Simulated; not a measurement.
## Calculated with an electronic-structure code: TlFeSe2, settings compared

Launch command:

```bash
dft run input.yaml --threads 1 --pin off --max-ram 2560MiB --backend cpu --events-out ev --progress --plain --runs-dir out
```

input.yaml:

```yaml
crystal:
  lattice:
    - [0.0, 5.562371, 0.0]
    - [6.065416, -2.781185, 0.0]
    - [3.400483, 0.0, -6.351194]
  atoms:
    - { symbol: Se, position: [0.5357, 0.0714, 0.7101] }
    - { symbol: Se, position: [0.4643, 0.9286, 0.2899] }
    - { symbol: Tl, position: [0.1752, 0.3504, 0.3686] }
    - { symbol: Tl, position: [0.8248, 0.6496, 0.6314] }
    - { symbol: Fe, position: [0.2493, 0.0, 0.0] }
    - { symbol: Fe, position: [0.7507, 0.0, 0.0] }
    - { symbol: Se, position: [0.1783, 0.3566, 0.9093] }
    - { symbol: Se, position: [0.8217, 0.6434, 0.0907] }
  symmetry: { tolerance: 0.0003 }
kpoints:
  mp_grid: { grid: [4, 4, 3], shift: [0, 0, 0] }
magnetization:
  spin_polarized: false
scf:
  occupations: { method: fermi_dirac }
hamiltonian:
  pseudopotentials: { kind: paw }
  xc: pbe
basis:
  ecutwfc: 420
output:
  forces: true
  stress: true
  eigenvalues: true
```

Origin of the cell: a database entry, scaled a little.

The smearing width isn't typed, so it takes its default of 0.1 eV.

Output of this run (shortened):

```
SCF iter   1: F=—  HF=-53727.242891 eV  Δρ=2.37e-3  dr2=1.41e-2  defer=7
SCF iter   2: F=—  HF=-53727.245529 eV  Δρ=1.70e-3  dr2=2.41e-3  defer=16
SCF iter   3: F=—  HF=-53727.245129 eV  Δρ=1.02e-3  dr2=9.93e-4  defer=16
SCF iter   4: F=—  HF=-53727.244949 eV  Δρ=3.40e-4  dr2=2.38e-4  defer=16
SCF iter   5: F=—  HF=-53727.244917 eV  Δρ=9.86e-5  dr2=2.03e-5  defer=16
SCF iter   6: F=—  HF=-53727.244971 eV  Δρ=3.41e-5  dr2=2.71e-6  defer=16
SCF iter   7: F=-53727.244971 eV  HF=-53727.244971 eV  Δρ=5.02e-6  dr2=2.68e-8
SCF 1 converged in 7 iterations: F = -53727.244971 eV  dr2 = 2.68e-8
SCF converged after 7 iterations
Free energy (F): -53727.244971 eV
Harris-Foulkes:  -53727.244971 eV  (|F-HF|=3.97e-9)
Internal energy: -53726.997321 eV  (E = F + TS)
E sigma→0 (E₀):  -53727.121146 eV
Entropy (-TS):   -0.247649 eV (-30.956 meV/atom)
Fermi energy:    7.769970 eV
--- Per-component energies (eV) ---
  E_band       = -2368.299586
  E_kinetic    = 1829.204073
  E_local      = -20193.611004  (includes V_loc(G=0)·N_el)
  E_nonlocal   = -1306.095313
  E_hartree    = 9270.378788
  E_xc         = -1107.839456
  E_vxc        = -971.528993  (∫ρ·V_xc dr)
  E_paw        = -30704.931298  (= ΣΔE_a)
  E_vpaw       = -267.021908  (= ΣTr[D̂ρ^β])
  E_aug_tail   = -0.000628  (compensation charges beyond the density's cutoff)
  E_ewald      = -11514.102483
  E_smearing   = -0.247649  (= −TS)
  Σ components = -53727.244971   (vs F -53727.244971, Δ=0.00e0)
--- Forces (eV/Å), atoms counted from 1 ---
  atom   1  Se     0.510473    -0.000000    -1.368879
  atom   2  Se    -0.510473     0.000000     1.368879
  atom   3  Tl     0.140730     0.000000     0.096590
  atom   4  Tl    -0.140730    -0.000000    -0.096590
  atom   5  Fe     0.000000    -0.057882     0.000000
  atom   6  Fe    -0.000000     0.057882    -0.000000
  atom   7  Se    -1.507593    -0.000000    -0.565581
  atom   8  Se     1.507593     0.000000     0.565581
  max |Σ_I F_I| component: 0.00e0 eV/Å
--- Stress (GPa, compression-positive) ---
       -4.841526       0.000000      -0.122779
        0.000000      -6.402374       0.000000
       -0.122779       0.000000      -4.889375
  P = ⅓ Tr σ = -5.3778 GPa (-53.778 kbar)
```

The same input was run again with these changes:

1. `crystal.symmetry` { tolerance: 0.0003 } → { detect: false }; `hamiltonian.hubbard` default → { sites: [{ species: Fe, l: d, u_eff: 8.0 }], double_counting: fll }; `scf.n_extra_bands` default → 16
2. `scf.algorithm` default → density_mixing; `scf.convergence.dr2_threshold` default → 1.0e-09
3. `hamiltonian.hubbard` default → { sites: [{ species: Fe, l: d, u_eff: 20.0 }] }; `scf.max_iter` default → 60

| run | end | SCF iterations | P (GPa) | max force component (eV/Å) | moment (μB) | ΔE(σ→0) (meV/atom) |
| --- | --- | --- | --- | --- | --- | --- |
| base | converged | 7 | -5.38 | 1.508 | – | 0 |
| 1 | cut by time | 61 | – | – | – | – |
| 2 | converged | 10 | -5.38 | 1.508 | – | 0.00 |
| 3 | converged | 28 | 9.87 | 3.529 | – | – |

Energies are compared only where functional, datasets, charge and starting cell are the same.

Not properties of the system: run 3 (an enormous U).

Caveats of the base run: no spin polarisation, so a magnetic state may lie lower; no spin-orbit coupling, though heavy elements are present; the k mesh is coarse if the cell is a metal.

The base run ran for 18 s on 1 thread of AMD EPYC 7R43 64-Core Processor (Zen 3), on a shared host, peak memory 0.64 GiB, from the program's own first density.
